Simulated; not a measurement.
Runs of the program on TiOs. It takes space group Pm-3m (No. 221, cubic). Conventional cell: a = 3.080 Å, b = 3.080 Å, c = 3.080 Å, α = 90.00°, β = 90.00°, γ = 90.00°. Around Os (site symmetry m-3m) lie 8 Ti at 2.67 Å. Ti (site symmetry m-3m) has 8 Os at 2.67 Å as nearest neighbours.

| task | level | spin | cell | k mesh | points for each segment of the path | gap on the mesh (eV) | pressure (GPa) | relaxed volume (Å³/atom) |
| --- | --- | --- | --- | --- | --- | --- | --- | --- |
| relaxation of cell and atoms | PBE | off | relaxed | 9 × 9 × 9 | - | none | 0.0 | 14.83 |
| single point | PBE | off | as given | 9 × 9 × 9 | - | none | 3.7 | - |
| band structure | PBEsol | SOC, no magnetisation | as given | 7 × 7 × 7 | 14 | none | -4.0 | - |
| band structure | PBEsol | off | as given | 7 × 7 × 7 | 14 | none | -4.0 | - |
| relaxation of cell and atoms | PBEsol | off | relaxed | 7 × 7 × 7 | - | none | 0.0 | (a) |

Alike in all rows: potentials or basis built-in PAW; cutoff (eV) 420; smearing fermi-dirac 0.05 eV.

Fill in the values left out.

(a) 14.38.

Caveats: the PAW data sets come from PBE, with cores solved anew for the run's functional, which leaves a small shift of forces and pressure (some runs); the plane-wave basis is chosen anew once the cell has moved, so the energies of steps on either side of that aren't comparable (some runs); spin-orbit coupling is left out, which moves the levels of the heavy elements (some runs).

A k mesh can miss the band edges, and rows without SOC leave out spin-orbit coupling on Os.

A gap of «none» marks a metal or a gap under the smearing width.

Wall times with 2 atoms in the input: PBE single point, 0.7 s; PBEsol band structure, 1.2 s; PBEsol cell relaxation, 2.8 s; PBE cell relaxation, 3.8 s; PBEsol band structure with spin-orbit coupling, 8.2 s. They ran on 2 threads of Arm Neoverse V2. Launch command: `dft run input.yaml --threads 2 --pin off --max-ram 5632MiB --backend cpu --events-out ev --progress --plain --runs-dir out`. The times give a sense of scale, and aren't a controlled comparison. The hosts were shared, and the program was a development build.
